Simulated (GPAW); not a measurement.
# SiC (Moissanite 3C) (F-43m) in GPAW: notebook

The runs below take SiC (Moissanite 3C) through single point, with PBEsol.

Program: GPAW 26.7.0. These are calculated values, not measurements. Logs are shortened: lines on timing, memory, paths and dates and some standing lists are left out, and cuts for length are marked. The log counts tension as positive stress, the text compression.

**What was measured.**

From “Insight into the structural, elastic and electronic properties of a new orthorhombic 6O-SiC polytype”, 2020, pmc:7200658, for a bulk crystal of SiC: band gap 2.4 eV (indirect).

The runs below are set against these values where they give the same quantity.

## 1. The structure

Symmetry: F-43m, No. 216, cubic system. The conventional cell has a = 4.358 Å, b = 4.358 Å, c = 4.358 Å, α = 90.00°, β = 90.00°, γ = 90.00°. Si (site symmetry -43m) has 4 C at 1.89 Å as nearest neighbours. C (site symmetry -43m) has 4 Si at 1.89 Å as nearest neighbours.

## 2. Single point, PBEsol

File run.py:

```python
from ase.dft.bandgap import bandgap
from ase.io import read, write
from ase.units import GPa
from gpaw import GPAW, PW, setup_paths

setup_paths.insert(0, '.')

atoms = read('POSCAR')

calc = GPAW(mode=PW(800),
            xc='PBEsol',
            kpts={'size': (10, 10, 10), 'gamma': True},
            occupations={'name': 'methfessel-paxton', 'order': 0, 'width': 0.02},
            nbands=11,
            convergence={'density': 1e-05, 'energy': 1e-05},
            maxiter=150,
            txt='gpaw.txt')
atoms.calc = calc
energy = atoms.get_potential_energy()
forces = atoms.get_forces()
stress = atoms.get_stress()
calc.write('gs.gpw')
write('result.traj', atoms)
print(f'Energy: {energy:.6f} eV')
print('Forces (eV/A):')
print(forces.round(4))
print('Stress (GPa):', (stress / GPa).round(3))
print('Fermi level:', round(calc.get_fermi_level(), 4), 'eV')
print(f'Gap: {bandgap(calc)[0]:.4f} eV, direct: {bandgap(calc, direct=True)[0]:.4f} eV')
```

File POSCAR:

```
SiC
1.0
    0.0000000000      2.1790000000      2.1790000000
    2.1790000000      0.0000000000      2.1790000000
    2.1790000000      2.1790000000      0.0000000000
Si C
1 1
Direct
    0.0000000000      0.0000000000      0.0000000000
    0.7500000000      0.7500000000      0.7500000000
```

Potentials or basis: PAW data sets generated in the run's folder for this functional, pw.

The run is started by

```console
gpaw-setup -f PBEsol C Si
OMP_NUM_THREADS=1 python run.py
```

gpaw.txt:

```text
__  _  _
 | _ |_)|_||  |
 |__||  | ||/\| - 26.7.0

Input parameters:
  mode=PW(ecut=800.0),
  convergence={'density': 1e-05, 'energy': 1e-05},
  kpts=MonkhorstPack(size=(10, 10, 10), gamma=True),
  maxiter=150,
  nbands=11,
  occupations=Occupations(name='methfessel-paxton', order=0, width=0.02),
  xc=XC(name='PBEsol')

Diagonalizing LCAO Hamiltonian
Converting LCAO to pw mode

                 C

       Si

Atoms  # Å, Bohr magnetons
|   | symbol |        x |        y |        z |    initial magnetic moments |
|---|--------|----------|----------|----------|-----------------------------|
| 0 |     Si | 0.000000 | 0.000000 | 0.000000 | ( 0.0000,  0.0000,  0.0000) |
| 1 |      C | 3.268500 | 3.268500 | 3.268500 | ( 0.0000,  0.0000,  0.0000) |

Unit cell  # Å
| periodic |        x |        y |        z |  lengths |    angles |
|----------|----------|----------|----------|----------|-----------|
|      yes | 0.000000 | 2.179000 | 2.179000 | 3.081571 | 60.000000 |
|      yes | 2.179000 | 0.000000 | 2.179000 | 3.081571 | 60.000000 |
|      yes | 2.179000 | 2.179000 | 0.000000 | 3.081571 | 60.000000 |

Number of symmetries: 24
Symmetry operations  # r_c * U_cc + t_c -> r_c
|    | kind |            matrix            |
|----|------|------------------------------|
|  0 |  E   |  1, 0, 0,  0, 1, 0,  0, 0, 1 |
|  1 |  σ   |  1, 0, 0,  0, 0, 1,  0, 1, 0 |
|  2 |  σ   |  1, 0,-1,  0, 1,-1,  0, 0,-1 |
|  3 |  C3  |  1, 0,-1,  0, 0,-1,  0, 1,-1 |
|  4 |  C3  |  1,-1, 0,  0,-1, 1,  0,-1, 0 |
|  5 |  σ   |  1,-1, 0,  0,-1, 0,  0,-1, 1 |
|  6 |  σ   |  0, 1, 0,  1, 0, 0,  0, 0, 1 |
|  7 |  C3  |  0, 1, 0,  0, 0, 1,  1, 0, 0 |
|  8 |  C2  |  0, 1,-1,  1, 0,-1,  0, 0,-1 |
|  9 |  S4  |  0, 1,-1,  0, 0,-1,  1, 0,-1 |
| 10 |  C3  |  0, 0, 1,  1, 0, 0,  0, 1, 0 |
| 11 |  σ   |  0, 0, 1,  0, 1, 0,  1, 0, 0 |
| 12 |  S4  |  0, 0,-1,  1, 0,-1,  0, 1,-1 |
| 13 |  C3  |  0, 0,-1,  0, 1,-1,  1, 0,-1 |
| 14 |  S4  |  0,-1, 1,  1,-1, 0,  0,-1, 0 |
| 15 |  C2  |  0,-1, 1,  0,-1, 0,  1,-1, 0 |
| 16 |  C3  |  0,-1, 0,  1,-1, 0,  0,-1, 1 |
| 17 |  S4  |  0,-1, 0,  0,-1, 1,  1,-1, 0 |
| 18 |  S4  | -1, 1, 0, -1, 0, 1, -1, 0, 0 |
| 19 |  C3  | -1, 1, 0, -1, 0, 0, -1, 0, 1 |
| 20 |  C3  | -1, 0, 1, -1, 1, 0, -1, 0, 0 |
| 21 |  S4  | -1, 0, 1, -1, 0, 0, -1, 1, 0 |
| 22 |  σ   | -1, 0, 0, -1, 1, 0, -1, 0, 1 |
| 23 |  C2  | -1, 0, 0, -1, 0, 1, -1, 1, 0 |

BZ-sampling:
  Number of BZ points: 1000
  Number of IBZ points: 47

  Monkhorst-Pack size: [10, 10, 10]
  Monkhorst-Pack shift: [0.05, 0.05, 0.05]

K-points  # in reciprocal-cell coordinates
|     |                                coordinates |     weight |
|-----|--------------------------------------------|------------|
|   0 | (  0.00000000,   0.00000000,   0.00000000) | 0.00100000 |
|   1 | (  0.10000000,   0.10000000,   0.00000000) | 0.00600000 |
|   2 | (  0.10000000,   0.10000000,   0.10000000) | 0.00800000 |
|   3 | (  0.20000000,   0.10000000,   0.10000000) | 0.01200000 |
|   4 | (  0.20000000,   0.20000000,   0.00000000) | 0.00600000 |
|   5 | (  0.20000000,   0.20000000,   0.10000000) | 0.02400000 |
|   6 | (  0.20000000,   0.20000000,   0.20000000) | 0.00800000 |
|   7 | (  0.30000000,   0.20000000,   0.10000000) | 0.02400000 |
|   8 | (  0.30000000,   0.20000000,   0.20000000) | 0.02400000 |
|   9 | (  0.30000000,   0.30000000,   0.00000000) | 0.00600000 |
| ... |                                            |            |
|  46 | (  0.50000000,   0.50000000,   0.50000000) | 0.00400000 |

Plane wave coefficients: 1090
Cutoff: 800.0 eV

Spin-components: 1 (collinear spins)
Bands:           11
Projectors:      10
Spin-degeneracy: 2
Datatype:        complex128

Parallelization:
  kpt:    1
  domain: 1
  band:   1

Density:
  Valence electrons: 8.0
  Components: 1
  Grid points: [21 21 21]
  Charge: 0.0  # |e|

Potential:
  Grid points: [21 21 21]

species:
  Si:
    name:    Silicon
    Z:       14.0
    valence: 4
    core:    10
    charge:  0.0  # [|e|]
    compensation charges:
      type: gauss
      rc: 0.33  # [Å]
      lmax: 2
    cutoffs:
      filter: 1.86  # [Å]
      core: 2.06  # [Å]
    projectors
    | kind |    occ | energy [eV] | rcut [Å] |
    |------|--------|-------------|----------|
    |   3s |  2.000 |     -10.768 |    1.058 |
    |   3p |  2.000 |      -4.057 |    1.058 |
    |    s |        |      16.444 |    1.058 |
    |    p |        |      23.155 |    1.058 |
    |    d |        |       0.000 |    1.058 |

    Using partial waves for Si as LCAO basis

  C:
    name:    Carbon
    Z:       6.0
    valence: 4
    core:    2
    charge:  0.0  # [|e|]
    compensation charges:
      type: gauss
      rc: 0.20  # [Å]
      lmax: 2
    cutoffs:
      filter: 1.14  # [Å]
      core: 1.14  # [Å]
    projectors
    | kind |    occ | energy [eV] | rcut [Å] |
    |------|--------|-------------|----------|
    |   2s |  2.000 |     -13.648 |    0.635 |
    |   2p |  2.000 |      -5.232 |    0.635 |
    |    s |        |      13.563 |    0.635 |
    |    p |        |      21.979 |    0.635 |
    |    d |        |       0.000 |    0.635 |

    Using partial waves for C as LCAO basis

Reference energy: -8894.658675  # eV

eigensolver:
  PPCG
  Converge bands: occupied
  niter=2

density mixing:
  MSR1-Mixer
  Pratt-step length: 0.05
  Maximum mixing coefficient: 0.75
  Old densities: 10
  SVD Regularization: 0.005
  Good broyden scale: 1.0
  Trust region scale: 1.0
  Backstep threshold: 4.0
  History deletion threshold: 6.0
  Fourier metric: weight=20.0, sigma=0.015

occupation numbers:
  Methfessel-Paxton:
    width: 0.0200  # eV
    order: 0

poisson solver:
  ecut: 6400.0  # eV

xc functional:
  name: PBEsol with 2 nearest neighbor stencil

convergence criteria:
- Maximum integral of absolute [dens]ity change: 1e-05 electrons / valence electron
- Maximum [total energy] change in last 3 cyles: 1e-05 eV / valence electron
- Maximum integral of absolute [eigenst]ate change: 4e-08 eV^2 / valence electron
maximum number of iterations: 150

SCF iterations
|iter     | |      energy | eigst |  dens |
|---------|-|-------------|-------|-------|
|iter:   1| |  -17.484550 | -0.14 |       |
|iter:   2| |  -17.116809 | -2.42 | -0.57 |
|iter:   3| |  -15.862363 | -0.91 | -0.62 |
|iter:   4| |  -15.861268 | -2.95 | -1.33 |
|iter:   5| |  -15.862873 | -3.57 | -1.71 |
|iter:   6| |  -15.862932 | -5.50 | -2.69 |
|iter:   7| |  -15.862936c| -6.76 | -3.34 |
|iter:   8| |  -15.862936c| -7.98c| -4.20 |
|iter:   9| |  -15.862936c| -8.90c| -5.34c|

Converged in 9 steps
Energy contributions relative to reference atoms: (reference = -8894.658675)

Energy contributions:
  Kinetic:          16.513127
  Coulomb:         -14.008794
  Zero:             -0.013918
  External:          0.000000
  Xc:              -18.353350
  Entropy:          -0.000000
  Spinorbit:         0.000000
  ----------------------------
  Free energy:     -15.862936
  Extrapolated:    -15.862936

dipole moment: (-8.042204, -8.042204, -8.042204)  # |e|*Ang

Fermi level: 9.315
Eigenvalues  # (at kpt = [0.000, 0.000, 0.000])
| band index |      eig [eV] | occ [0-2] |
|------------|---------------|-----------|
|          0 |        -7.244 |     2.000 |
|          1 |         8.187 |     2.000 |
|          2 |         8.187 |     2.000 |
|          3 |         8.187 |     2.000 |
|          4 |        14.408 |     0.000 |
|          5 |        15.426 |     0.000 |
|          6 |        15.426 |     0.000 |
|          7 |        15.426 |     0.000 |
|          8 |        22.648 |     0.000 |
|          9 |        22.651 |     0.000 |
|         10 |        24.453 |     0.000 |

Gap: 1.237 eV
Transition (v -> c):
  (s=0, k=0, n=3, [0.00, 0.00, 0.00]) -> (s=0, k=41, n=4, [0.50, 0.50, 0.00])
Direct/indirect transitions are different
Direct gap: 4.450 eV
Transition at: (s=0, k=41, n=3, [0.50, 0.50, 0.00])

Forces  # eV/Ang
|        x |       y |       z |
|----------|---------|---------|
| -0.00000 | 0.00000 | 0.00000 |  # Si   0
| -0.00000 | 0.00000 | 0.00000 |  # C    1

Stress tensor  # eV/Ang^3
|         x |         y |         z |
|-----------|-----------|-----------|
| -0.006191 | -0.000000 | -0.000000 |
| -0.000000 | -0.006191 |  0.000000 |
| -0.000000 |  0.000000 | -0.006191 |

# Writing to gs.gpw (mode='')
```

It took 10 s on 1 thread of Intel Xeon Platinum 8488C (Sapphire Rapids), shared host; peak memory 0.15 GiB.

Results:

| Item | Value |
| --- | --- |
| Free energy | -15.8629 eV |
| Pressure | 1.0 GPa |
| Band gap on the k mesh | 1.24 eV, indirect (least direct gap 4.45 eV) |

Levels at points of the mesh, in eV from the valence-band top:
```
           k point  band 2  band 3  band 4  band 5  band 6  band 7
(0.00, 0.00, 0.00)    0.00    0.00    0.00    6.22    7.24    7.24
(0.50, 0.50, 0.00)   -7.84   -3.21   -3.21    1.24    4.19   13.95
(0.50, 0.50, 0.50)   -8.61   -1.06   -1.06    5.37    7.14    7.14
```

## 3. Single point, PBEsol

File run.py:

```python
from ase import Atoms
from ase.dft.bandgap import bandgap
from ase.io import write
from ase.units import Bohr, GPa
from gpaw import GPAW, PW, setup_paths
from gpaw.elf import elf_from_dft_calculation

setup_paths.insert(0, '.')

atoms = Atoms(['Si', 'C'],
              cell=[[0.0, 2.179, 2.179],
                    [2.179, 0.0, 2.179],
                    [2.179, 2.179, 0.0]],
              scaled_positions=[[0.0, 0.0, 0.0],
                                [0.75, 0.75, 0.75]],
              pbc=True)

calc = GPAW(mode=PW(800),
            xc='PBEsol',
            kpts={'size': (10, 10, 10), 'gamma': True},
            occupations={'name': 'methfessel-paxton', 'order': 0, 'width': 0.05},
            nbands=11,
            convergence={'density': 1e-05, 'energy': 1e-05},
            maxiter=150,
            txt='gpaw.txt')
atoms.calc = calc
energy = atoms.get_potential_energy()
forces = atoms.get_forces()
stress = atoms.get_stress()
calc.write('gs.gpw')
write('result.traj', atoms)
print(f'Energy: {energy:.6f} eV')
print('Forces (eV/A):')
print(forces.round(4))
print('Stress (GPa):', (stress / GPa).round(3))
print('Fermi level:', round(calc.get_fermi_level(), 4), 'eV')
print(f'Gap: {bandgap(calc)[0]:.4f} eV, direct: {bandgap(calc, direct=True)[0]:.4f} eV')

# fields on the real-space grid
write('density.cube', atoms, data=calc.get_pseudo_density() * Bohr**3)
write('potential.cube', atoms, data=calc.get_electrostatic_potential())
write('elf.cube', atoms, data=elf_from_dft_calculation(calc).data)
```

Potentials or basis: PAW data sets generated in the run's folder for this functional, pw.

The run is started by

```console
gpaw-setup -f PBEsol C Si
OMP_NUM_THREADS=1 python run.py
```

gpaw.txt:

```text
__  _  _
 | _ |_)|_||  |
 |__||  | ||/\| - 26.7.0

Input parameters:
  mode=PW(ecut=800.0),
  convergence={'density': 1e-05, 'energy': 1e-05},
  kpts=MonkhorstPack(size=(10, 10, 10), gamma=True),
  maxiter=150,
  nbands=11,
  occupations=Occupations(name='methfessel-paxton', order=0, width=0.05),
  xc=XC(name='PBEsol')

Diagonalizing LCAO Hamiltonian
Converting LCAO to pw mode

                 C

       Si

Atoms  # Å, Bohr magnetons
|   | symbol |        x |        y |        z |    initial magnetic moments |
|---|--------|----------|----------|----------|-----------------------------|
| 0 |     Si | 0.000000 | 0.000000 | 0.000000 | ( 0.0000,  0.0000,  0.0000) |
| 1 |      C | 3.268500 | 3.268500 | 3.268500 | ( 0.0000,  0.0000,  0.0000) |

Unit cell  # Å
| periodic |        x |        y |        z |  lengths |    angles |
|----------|----------|----------|----------|----------|-----------|
|      yes | 0.000000 | 2.179000 | 2.179000 | 3.081571 | 60.000000 |
|      yes | 2.179000 | 0.000000 | 2.179000 | 3.081571 | 60.000000 |
|      yes | 2.179000 | 2.179000 | 0.000000 | 3.081571 | 60.000000 |

Number of symmetries: 24
Symmetry operations  # r_c * U_cc + t_c -> r_c
|    | kind |            matrix            |
|----|------|------------------------------|
|  0 |  E   |  1, 0, 0,  0, 1, 0,  0, 0, 1 |
|  1 |  σ   |  1, 0, 0,  0, 0, 1,  0, 1, 0 |
|  2 |  σ   |  1, 0,-1,  0, 1,-1,  0, 0,-1 |
|  3 |  C3  |  1, 0,-1,  0, 0,-1,  0, 1,-1 |
|  4 |  C3  |  1,-1, 0,  0,-1, 1,  0,-1, 0 |
|  5 |  σ   |  1,-1, 0,  0,-1, 0,  0,-1, 1 |
|  6 |  σ   |  0, 1, 0,  1, 0, 0,  0, 0, 1 |
|  7 |  C3  |  0, 1, 0,  0, 0, 1,  1, 0, 0 |
[... 141 lines left out ...]

convergence criteria:
[... 6 lines left out ...]
|iter     | |      energy | eigst |  dens |
|---------|-|-------------|-------|-------|
|iter:   1| |  -17.484550 | -0.14 |       |
|iter:   2| |  -17.116809 | -2.42 | -0.57 |
|iter:   3| |  -15.862363 | -0.91 | -0.62 |
|iter:   4| |  -15.861268 | -2.95 | -1.33 |
|iter:   5| |  -15.862873 | -3.57 | -1.71 |
|iter:   6| |  -15.862932 | -5.50 | -2.69 |
|iter:   7| |  -15.862936c| -6.76 | -3.34 |
|iter:   8| |  -15.862936c| -7.98c| -4.20 |
|iter:   9| |  -15.862936c| -8.90c| -5.34c|

Converged in 9 steps
Energy contributions relative to reference atoms: (reference = -8894.658675)

Energy contributions:
  Kinetic:          16.513127
  Coulomb:         -14.008794
  Zero:             -0.013918
  External:          0.000000
  Xc:              -18.353350
  Entropy:          -0.000000
  Spinorbit:         0.000000
  ----------------------------
  Free energy:     -15.862936
  Extrapolated:    -15.862936

dipole moment: (-8.042204, -8.042204, -8.042204)  # |e|*Ang

Fermi level: 9.200
Eigenvalues  # (at kpt = [0.000, 0.000, 0.000])
| band index |      eig [eV] | occ [0-2] |
|------------|---------------|-----------|
|          0 |        -7.244 |     2.000 |
|          1 |         8.187 |     2.000 |
|          2 |         8.187 |     2.000 |
|          3 |         8.187 |     2.000 |
|          4 |        14.408 |     0.000 |
|          5 |        15.426 |     0.000 |
|          6 |        15.426 |     0.000 |
|          7 |        15.426 |     0.000 |
|          8 |        22.648 |     0.000 |
|          9 |        22.651 |     0.000 |
|         10 |        24.453 |     0.000 |

Gap: 1.237 eV
Transition (v -> c):
  (s=0, k=0, n=3, [0.00, 0.00, 0.00]) -> (s=0, k=41, n=4, [0.50, 0.50, 0.00])
Direct/indirect transitions are different
Direct gap: 4.450 eV
Transition at: (s=0, k=41, n=3, [0.50, 0.50, 0.00])

Forces  # eV/Ang
|       x |        y |        z |
|---------|----------|----------|
| 0.00000 |  0.00000 | -0.00000 |  # Si   0
| 0.00000 | -0.00000 |  0.00000 |  # C    1

Stress tensor  # eV/Ang^3
|         x |         y |         z |
|-----------|-----------|-----------|
| -0.006191 |  0.000000 | -0.000000 |
|  0.000000 | -0.006191 | -0.000000 |
| -0.000000 | -0.000000 | -0.006191 |

# Writing to gs.gpw (mode='')
```

stdout:

```text
Energy: -15.862936 eV
Forces (eV/A):
[[ 0.  0. -0.]
 [ 0. -0.  0.]]
Stress (GPa): [-0.992 -0.992 -0.992 -0.    -0.     0.   ]
Fermi level: 9.1996 eV
Gap: 1.2366 eV, direct: 4.4504 eV
```

It took 11 s on 1 thread of Intel Xeon Platinum 8488C (Sapphire Rapids), shared host; peak memory 0.15 GiB.

What came out:

```yaml
Free_energy: -15.8629 eV
Pressure: 1.0 GPa
Band_gap_on_the_k_mesh: 1.24 eV, indirect (least direct gap 4.45 eV)
```

Levels at points of the mesh, in eV from the valence-band top:
```csv
k point,band 1,band 2,band 3,band 4,band 5,band 6,band 7
"(0.00, 0.00, 0.00)",-15.43,0.00,0.00,0.00,6.22,7.24,7.24
"(0.50, 0.50, 0.00)",-10.36,-7.84,-3.21,-3.21,1.24,4.19,13.95
"(0.50, 0.50, 0.50)",-11.83,-8.61,-1.06,-1.06,5.37,7.14,7.14
```

## 4. How close it comes

Step 2. Against the measured gap of SiC, 2.4 eV (indirect; quoted in “Insight into the structural, elastic and electronic properties of a new orthorhombic 6O-SiC polytype”, 2020, pmc:7200658), the calculated 1.24 eV is off by -1.16 eV. The value is that of PBEsol on a finite k mesh, which can miss the band edges, without temperature or zero-point motion. Semilocal functionals fall short of measured gaps as a rule.

Step 3. Measured gap of SiC: 2.4 eV (indirect; quoted in “Insight into the structural, elastic and electronic properties of a new orthorhombic 6O-SiC polytype”, 2020, pmc:7200658). This calculation gives 1.24 eV (-1.16 eV). The value is that of PBEsol on a finite k mesh, which can miss the band edges, without temperature or zero-point motion. Semilocal functionals fall short of measured gaps as a rule.
